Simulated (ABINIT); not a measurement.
Crystal: CsI.

```xyz
2
Lattice="4.5667 0.0000 0.0000 0.0000 4.5667 0.0000 0.0000 0.0000 4.5667" Properties=species:S:1:pos:R:3 pbc="T T T"
Cs    0.0000    0.0000    0.0000
I     2.2833    2.2833    2.2833
```

Program: ABINIT 10.8.3 (patched build). Alike in all runs: no spin polarisation; cell as given; smearing fermi-dirac 0.05 eV.

**Question.** Order these runs on this cell by their band gap on the k mesh, lowest first.
A. level r2SCAN; potentials or basis JTH PAW PBE v2.0; k mesh 4 × 4 × 4; cutoff (eV) 653; fine-grid cutoff 1251.72 eV; mesh quality not flagged
B. level LDA; potentials or basis JTH PAW LDA v2.0; k mesh 2 × 2 × 2; cutoff (eV) 544; fine-grid cutoff 1088.46 eV; mesh quality coarse
C. level WC; potentials or basis JTH PAW PBE v2.0; k mesh 6 × 6 × 6; cutoff (eV) 544; fine-grid cutoff 1088.46 eV; mesh quality not flagged

**Answer.** B (3.42 eV), C (3.72 eV), A (4.60 eV).

Caveats: some runs use coarse meshes; spin-orbit coupling is left out, which moves the levels of the heavy elements.

A k mesh can miss the band edges.

Runs at the PBE level aren't shown here.

Wall time of the runs with 2 atoms in the input: LDA single point, 2.6 s; WC band structure, 29 s; r2SCAN single point, 32 s. They ran on one thread of Arm Neoverse V2. Launch command: `abinit run.abi > log 2>&1`. This isn't a like-for-like benchmark. The hosts were shared with other jobs.
